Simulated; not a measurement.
The system is InTe.

```
CELL_PARAMETERS angstrom
0.00000 3.08000 3.08000
3.08000 0.00000 3.08000
3.08000 3.08000 0.00000
ATOMIC_POSITIONS crystal
Te 0.50000 0.50000 0.50000
In 0.00000 0.00000 0.00000
```

* Program: an electronic-structure code
* Task: relaxation of cell and atoms
* Functional: PBEsol
* Dispersion: D4
* Potentials or basis: all-electron LAPW, scalar-relativistic
* Basis error allowed: 0.001 eV/atom
* k mesh: 8 × 8 × 8
* Occupations: fermi-dirac, width 0.05 eV
* Spin: no spin polarisation

At the start: volume 29.22 Å³/atom.

Problem. Where does the relaxation end?

Solution. Over 4 steps the energy falls by 2.4 meV/atom and the volume is 28.56 Å³/atom (-2.2 %); space group Fm-3m (No. 225, to 0.05 Å).

The path:
```
step  energy change (eV)  largest force (eV/Å)  volume (Å³)
   1              0.0000                0.0000        58.44
   2             -0.0040                0.0000        56.58
   3             -0.0048                0.0000        57.13
   4             -0.0048                0.0000        57.13
```

Final structure:
```cif
data_structure
_symmetry_space_group_name_H-M 'P 1'
_symmetry_Int_Tables_number 1
_cell_length_a 4.3230
_cell_length_b 4.3230
_cell_length_c 4.3230
_cell_angle_alpha 60.000
_cell_angle_beta 60.000
_cell_angle_gamma 60.000
_cell_volume 57.13
loop_
_atom_site_label
_atom_site_type_symbol
_atom_site_fract_x
_atom_site_fract_y
_atom_site_fract_z
_atom_site_occupancy
Te1 Te 0.50000 0.50000 0.50000 1
In1 In 0.00000 0.00000 0.00000 1
```

Timing: the PBEsol+D4 cell relaxation behind this (2 atoms in its input) took 26 s of wall time on one thread of Intel Xeon Platinum 8375C (Ice Lake), with a peak memory of 0.37 GiB. The command was `dft run input.yaml --threads 1 --pin off --max-ram 3072MiB --backend cpu --events-out ev --progress --plain --runs-dir out`. The host was shared, so the time is rough. The program was a development build.
